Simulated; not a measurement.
TeRh:

```
Te Rh
1.0
     3.99000    0.00000    0.00000
    -1.99500    3.45544    0.00000
     0.00000    0.00000    5.66000
Te Rh
2 2
Direct
  0.66667 0.33333 0.75000
  0.33333 0.66667 0.25000
  0.00000 0.00000 0.50000
  0.00000 0.00000 0.00000
```

Base run:

```yaml
Program: an electronic-structure code
Functional: LDA
Potentials_or_basis: built-in PAW
Cutoff: "420 eV (not typed: the program's choice for these potentials)"
k_mesh: 8 × 8 × 5
Occupations: fermi-dirac, width 0.05 eV
Spin: no spin polarisation
```

Its results: band gap on the k mesh none (metal or under the smearing width); pressure -3.1 GPa.

Problem. The run is repeated on the same cell with these changes: hubbard terms from none to Rh d U = 5 eV; hubbard projectors from none to ortho-atomic (the default). What comes out?

Solution. Band gap on the k mesh none (metal or under the smearing width); pressure -4.6 GPa.

Caveats: spin-orbit coupling is left out, which moves the levels of the heavy elements; the PAW data sets come from PBE, with cores solved anew for the run's functional, which leaves a small shift of forces and pressure; U without spin polarisation on a metal has little footing (some runs); the U is typed as a test and isn't derived for this compound (some runs).

Wall-clock times with 4 atoms in the input: LDA+U band structure, 8.4 s; LDA band structure, 10 s. They ran on 2 threads of Arm Neoverse V2. Launch command: `dft run input.yaml --threads 2 --pin off --max-ram 5632MiB --backend cpu --events-out ev --progress --plain --runs-dir out`. The times give a sense of scale, and aren't a controlled comparison. The hosts were shared, and the program was a development build.
